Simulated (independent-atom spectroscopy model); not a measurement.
# Electron backscattering and penetration of BaAgSb

Material: BaAgSb, density 6.555 g/cm³ (from a cell in the Crystallography Open Database). Monte Carlo simulation with 6000 electron tracks, free-atom Dirac elastic cross sections and the Joy-Luo stopping power; no straggling, secondaries or channelling.

Input settings:

```yaml
task: "sem"
elements: ["Ba", "Ag", "Sb"]
counts: [1, 1, 1]
density: 6.555   # g/cm^3
beam_energy: [5, 7, 20]   # keV
tilt: 0   # deg
```

Beam tilt 0° from the normal.

| beam (keV) | backscatter coefficient | mean exit energy / beam energy | depth holding 99 % of tracks (nm) | median deposition depth (nm) | radius holding 90 % of exits (nm) |
| --- | --- | --- | --- | --- | --- |
| 5 | 0.40 | 0.73 | 180 | 51 | 85 |
| 7 | 0.41 | 0.73 | 270 | 84 | 150 |
| 20 | 0.41 | 0.74 | 1500 | 420 | 780 |

Run: 1.2 s of CPU time on 1 thread of Intel(R) Xeon(R) Processor @ 2.60GHz (shared host), peak memory 0.87 GiB.
